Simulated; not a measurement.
Crystal: SnAs.

```
CELL_PARAMETERS angstrom
0.00000 2.84050 2.84050
2.84050 0.00000 2.84050
2.84050 2.84050 0.00000
ATOMIC_POSITIONS crystal
Sn 0.00000 0.00000 0.00000
As 0.50000 0.50000 0.50000
```

Base run:

| Property | Result |
| --- | --- |
| Program | unnamed code |
| Functional | r2SCAN |
| Potentials or basis | all-electron LAPW, scalar-relativistic |
| Cutoff | 228 eV |
| Density cutoff | 910 eV |
| Basis error allowed | 0.001 eV/atom |
| k mesh | 8 × 8 × 8 |
| Occupations | fermi-dirac, width 0.05 eV |
| Spin | no spin polarisation |

Its results: pressure 2.9 GPa.

The run is repeated on the same cell with these changes: functional from r2SCAN to LDA. What comes out?

Pressure -0.3 GPa.

Not every run made on this cell is shown here.

Of two timed runs behind this (inputs of 2 atoms), the shorter took 9.9 s of wall time and the longer 13 s, on one thread of Arm Neoverse V2. The hosts were shared, and the program was a development build.
